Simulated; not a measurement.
Theory: DFT PBE, scalar-relativistic, plane waves, PAW. Settings: cutoff 420 eV, Γ-centred meshes spaced at most about 0.3 Å⁻¹, and about 0.25 Å⁻¹ or finer for metals (2π included), Gaussian smearing. No spin polarisation.

All energies are static (0 K, no zero-point motion).

Two forms of CdS were relaxed alike.

A.

```xyz
4
Lattice="3.8776 0.0000 0.0000 -1.9388 3.3581 0.0000 0.0000 0.0000 6.4775" Properties=species:S:1:pos:R:3 pbc="T T T"
Cd    0.0000    0.0000    0.0000
Cd    0.0000    0.0000    3.2388
S     0.0000    2.2387    1.6194
S     1.9388    1.1194    4.8581
```

B.

```xyz
4
Lattice="3.7877 0.0000 0.0000 -1.8939 3.2803 0.0000 0.0000 0.0000 6.8328" Properties=species:S:1:pos:R:3 pbc="T T T"
Cd    0.0000    2.1868    5.1246
Cd    1.8939    1.0934    1.7082
S     0.0000    0.0000    0.0000
S     0.0000    0.0000    3.4164
```

Question: Which arrangement of the elements on these sites is preferred, and by what margin?

Answer: A is lower, by 123 meV/atom. The two share one framework of sites and differ in which element sits where. A has the nickel arsenide type, space group P6_3/mmc (No. 194), 21.1 Å³/atom and a gap of 0.55 eV on its mesh; B has the anti-nickel arsenide type, space group P6_3/mmc (No. 194), 21.2 Å³/atom and no gap. Counting S atoms around Cd (those within 1.25 times the shortest such distance or 1.15 times the sum of covalent radii), A and B both have Cd 6. Both come from invented guesses. Shaken at random and relaxed again, A came back. The lowest form computed isn't among them: it has the wurtzite type, space group P6_3mc (No. 186), 26.0 Å³/atom, is reached from a cell as deposited in COD and lies 177 meV/atom below the best shown.

Kohn–Sham gaps at this level usually fall short of measured ones. The zero gap of P6_3/mmc at 21.2 Å³/atom may come from the functional, which often closes small gaps.
